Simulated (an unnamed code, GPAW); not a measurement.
Cd2SeS: GLLB-SC, run from Python

These are simulated results from GPAW 26.7.0, not measurements. The cell began as a database structure and was relaxed with r2SCAN in plane waves (unnamed code). It may be hypothetical. All runs are without spin polarisation.

The symmetry is P3m1 (No. 156, trigonal); conventional cell a = 4.251 Å, c = 6.929 Å, 27.11 Å³ an atom. Around Cd lie 1 S at 2.55 Å and 3 Se at 2.63 Å; around Cd lie 3 S at 2.57 Å and 1 Se at 2.66 Å; around Se lie 4 Cd at 2.63–2.66 Å; around S lie 4 Cd at 2.55–2.57 Å.

GLLB-SC is a model potential. Its fundamental gap is the Kohn-Sham gap plus a derivative discontinuity, which the script evaluates at the band edges among the listed k points. Its total energy isn't variational and serves nothing here.

run.py reads:

```python
import json
from ase import Atoms
from gpaw import GPAW, PW, FermiDirac

atoms = Atoms(['Cd', 'Cd', 'Se', 'S'],
              cell=[[4.250576, 0.0, -0.0], [-2.125288, 3.681107, 0.0], [-0.0, 0.0, 6.929316]],
              scaled_positions=[[0.0, -0.0, 0.489317], [0.333333, 0.666667, 0.010581], [0.333333, 0.666667, 0.626433], [-0.0, -0.0, 0.121669]],
              pbc=True)
calc = GPAW(mode=PW(400), xc='GLLBSC', kpts={'size': (6, 6, 4), 'gamma': True},
            occupations=FermiDirac(0.02), maxiter=100, legacy_gpaw=True, txt='gpaw.txt')
atoms.calc = calc
res = {'energy': atoms.get_potential_energy(force_consistent=True)}
res['electrons'] = calc.get_number_of_electrons()
res['k'] = calc.get_ibz_k_points().tolist()
res['levels'] = [calc.get_eigenvalues(kpt=i).tolist() for i in range(len(res['k']))]
points = [[0.0, 0.0, 0.0], [0.5, 0.0, 0.0], [0.333333, 0.333333, 0.0], [0.0, 0.0, 0.5], [0.5, 0.0, 0.5], [0.333333, 0.333333, 0.5]]
bands = calc.fixed_density(kpts=points, symmetry='off', nbands=round(res['electrons']) // 2 + 6, convergence={'bands': -2}, txt='bands.txt')
res['points'] = [bands.get_eigenvalues(kpt=i).tolist() for i in range(len(points))]
homo, lumo = bands.get_homo_lumo()
potential = calc.hamiltonian.xc.response.calculate_discontinuity_potential(homo, lumo)
res['discontinuity'] = bands.hamiltonian.xc.response.calculate_discontinuity(potential)
json.dump(res, open('results.json', 'w'))
print('free energy (eV):', round(res['energy'], 5))
```

Command: `python run.py`.

The log gpaw.txt, trimmed of paths, versions and times, then the last line on the terminal. An iter line gives the energy in eV and the logarithms of the changes of orbitals (plane waves alone) and density (c: converged):

```
___ ___ ___ _ _ _
 |   |   |_  | | | |

 | | | | | . | | | |

 |__ |  _|___|_____|  26.7.0
 |___|_|

Input parameters:
  kpts: {gamma: True,
         size: (6, 6, 4)}
  maxiter: 100
  mode: {ecut: 400.0,
         name: pw}
  occupations: {fixmagmom: False,
                name: fermi-dirac,
                width: 0.02}
  xc: GLLBSC

System changes: positions, numbers, cell, pbc, initial_charges, initial_magmoms

Initialize ...

species:
  Cd:
    name:    Cadmium
    Z:       48.0
    valence: 12
    core:    36
    charge:  0.0  # [|e|]
    compensation charges:
      type: gauss
      rc: 0.38  # [Å]
      lmax: 2
    cutoffs:
      filter: 2.12  # [Å]
      core: 2.62  # [Å]
    projectors
    | kind |    occ | energy [eV] | rcut [Å] |

    |------|--------|-------------|----------|

    |   5s |  2.000 |      -8.047 |    1.191 |

    |   5p |  0.000 |      -3.235 |    1.228 |

    |   4d | 10.000 |     -14.478 |    1.164 |

    |    s |        |      19.165 |    1.191 |

    |    p |        |      23.976 |    1.228 |

    |    d |        |      12.733 |    1.164 |

    Using partial waves for Cd as LCAO basis

  Se:
    name:    Selenium
    Z:       34.0
    valence: 6
    core:    28
    charge:  0.0  # [|e|]
    compensation charges:
      type: gauss
      rc: 0.27  # [Å]
      lmax: 2
    cutoffs:
      filter: 1.77  # [Å]
      core: 2.61  # [Å]
    projectors
    | kind |    occ | energy [eV] | rcut [Å] |

    |------|--------|-------------|----------|

    |   4s |  2.000 |     -19.929 |    0.847 |

    |   4p |  4.000 |      -9.440 |    1.005 |

    |    s |        |       7.282 |    0.847 |

    |    p |        |      17.771 |    1.005 |

    |    d |        |       0.000 |    0.847 |

    Using partial waves for Se as LCAO basis

  S:
    name:    Sulfur
    Z:       16.0
    valence: 6
    core:    10
    charge:  0.0  # [|e|]
    compensation charges:
      type: gauss
      rc: 0.24  # [Å]
      lmax: 2
    cutoffs:
      filter: 1.77  # [Å]
      core: 1.66  # [Å]
    projectors
    | kind |    occ | energy [eV] | rcut [Å] |

    |------|--------|-------------|----------|

    |   3s |  2.000 |     -20.260 |    0.974 |

    |   3p |  4.000 |     -10.120 |    0.979 |

    |    s |        |       6.952 |    0.974 |

    |    p |        |      17.091 |    0.979 |

    |    d |        |       0.000 |    0.900 |

    Using partial waves for S as LCAO basis

Reference energy: -381101.523684  # eV

Spin-paired calculation

Convergence criteria:
 Maximum [total energy] change in last 3 cyles: 0.0005 eV / valence electron
 Maximum integral of absolute [dens]ity change: 0.0001 electrons / valence electron
 Maximum integral of absolute [eigenst]ate change: 4e-08 eV^2 / valence electron
 Maximum number of scf [iter]ations: 100
 (Square brackets indicate name in SCF output, whereas a 'c' in
 the SCF output indicates the quantity has converged.)

Symmetries present (total): 1

  ( 1  0  0)
  ( 0  1  0)
  ( 0  0  1)

144 k-points: 6 x 6 x 4 Monkhorst-Pack grid + [1/12,1/12,1/8]
76 k-points in the irreducible part of the Brillouin zone
       k-points in crystal coordinates                weights
   0:     0.00000000    0.00000000    0.00000000          1/144
   1:     0.00000000    0.00000000    0.25000000          2/144
   2:     0.00000000    0.00000000    0.50000000          1/144
   3:     0.00000000    0.16666667   -0.25000000          2/144
   4:     0.00000000    0.16666667    0.00000000          2/144
   5:     0.00000000    0.16666667    0.25000000          2/144
   6:     0.00000000    0.16666667    0.50000000          2/144
   7:     0.00000000    0.33333333   -0.25000000          2/144
   8:     0.00000000    0.33333333    0.00000000          2/144
   9:     0.00000000    0.33333333    0.25000000          2/144
          ...
  75:     0.50000000    0.50000000    0.50000000          1/144

Wave functions: Plane wave expansion
  Cutoff energy: 400.000 eV
  Number of coefficients (min, max): 1918, 1992
  Pulay-stress correction: 0.000000 eV/Ang^3 (de/decut=0.000000)
  Using FFTW library
  ScaLapack parameters: grid=1x1, blocksize=None
  Wavefunction extrapolation:
    Improved wavefunction reuse through dual PAW basis

Occupation numbers: Fermi-Dirac:
  width: 0.0200  # eV

Eigensolver
   Davidson(niter=2)

Densities:
  Coarse grid: 20*20*32 grid
  Fine grid: 40*40*64 grid
  Total Charge: 0.000000

Density mixing:
  Method: separate
  Backend: msr1
  Linear mixing parameter: 0.05
  old densities: 10
  Width of damping distribution: 1.1
  Damping of long wavelength oscillations: 20

Hamiltonian:
  XC and Coulomb potentials evaluated on a 40*40*64 grid
  Using the GLLBSC Exchange-Correlation functional
  External potential:
    NoExternalPotential

XC parameters: GLLBSC functional being used consists of
  -----------------------------------------------------------------------
  | Weight | Module     | Description                                   |

  -----------------------------------------------------------------------
  |  1.000 | SCREENING  | GGA_X_PBE_SOL with 2 nearest neighbor stencil |

  |  1.000 | RESPONSE   | eps=0.0500 eV                                 |

  |  1.000 | XC         | GGA_C_PBE_SOL with 2 nearest neighbor stencil |

  -----------------------------------------------------------------------

Total number of cores used: 1

Number of atoms: 4
Number of atomic orbitals: 26
Number of bands in calculation: 26
Number of valence electrons: 36
Bands to converge: occupied

... initialized

Initializing position-dependent things.

Density initialized from atomic densities
Creating initial wave functions:
  26 bands from LCAO basis set
Positions:
   0 Cd     0.000000    0.000000    3.390632    ( 0.0000,  0.0000,  0.0000)
   1 Cd    -0.000002    2.454073    0.073319    ( 0.0000,  0.0000,  0.0000)
   2 Se    -0.000002    2.454073    4.340752    ( 0.0000,  0.0000,  0.0000)
   3 S      0.000000    0.000000    0.843083    ( 0.0000,  0.0000,  0.0000)

Unit cell:
           periodic     x           y           z      points  spacing
  1. axis:    yes    4.250576    0.000000   -0.000000    20     0.1841
  2. axis:    yes   -2.125288    3.681107    0.000000    20     0.1841
  3. axis:    yes   -0.000000    0.000000    6.929316    32     0.2165

  Lengths:   4.250576   4.250576   6.929316
  Angles:   90.000000  90.000000 119.999999

Effective grid spacing dv^(1/3) = 0.2038

iter:   1   -14.427378
iter:   2   -14.189705   -0.86  -1.14
iter:   3   -12.785162   -1.51  -1.09
iter:   4   -12.772448   -2.00  -1.46
iter:   5   -12.713864   -1.92  -1.29
iter:   6   -12.741500   -2.59  -1.77
iter:   7   -12.621604   -2.91  -2.14
iter:   8   -12.744873   -2.56  -2.06
iter:   9   -12.748634   -4.04  -2.90
iter:  10   -12.732428c  -4.69  -3.01
iter:  11   -12.735322c  -5.32  -3.17
iter:  12   -12.738896c  -5.60  -3.63
iter:  13   -12.736763c  -6.32  -3.57
iter:  14   -12.735307c  -6.29  -4.04c
iter:  15   -12.735786c  -7.04  -4.15c
iter:  16   -12.735568c  -7.82c -4.89c

Converged after 16 iterations.

Energy contributions relative to reference atoms: (reference = -381101.523684)

Kinetic:       +109.026386
Potential:     -100.465694
External:        +0.000000
XC:             -22.107200
Entropy (-ST):   -0.000000
Local:           +0.810940
SIC:             +0.000000
--------------------------
Free energy:    -12.735568
Extrapolated:   -12.735568

GLLBSC response reference energy: 2.07758 eV (from HOMO)

Showing only first 2 kpts
 Kpt  Band  Eigenvalues  Occupancy
  0    16      2.07755    2.00000
  0    17      2.07756    2.00000
  0    18      3.26981    0.00000
  0    19      4.80278    0.00000

  1    16      2.00048    2.00000
  1    17      2.00048    2.00000
  1    18      4.11677    0.00000
  1    19      4.89562    0.00000

Fermi level: 2.89886

Gap: 1.192 eV
Transition (v -> c):
  (s=0, k=0, n=17, [0.00, 0.00, 0.00]) -> (s=0, k=0, n=18, [0.00, 0.00, 0.00])
No difference between direct/indirect transitions

free energy (eV): -12.73557
```

The gap in the log is over the mesh alone; results.json adds the listed points. GLLB-SC gives a gap of 1.72 eV (1.192 eV Kohn-Sham over the listed points plus 0.525 eV discontinuity). On the same cell, plane-wave PBE (unnamed code, 12×12×4 k points and the special points) gives a gap of 0.75 eV and r2SCAN a gap of 1.22 eV; on shared hosts these took about 29 and 73 core-seconds on the 4-atom cell. Semilocal gaps usually lie below measured ones.

The runs are scalar-relativistic, without spin-orbit coupling.
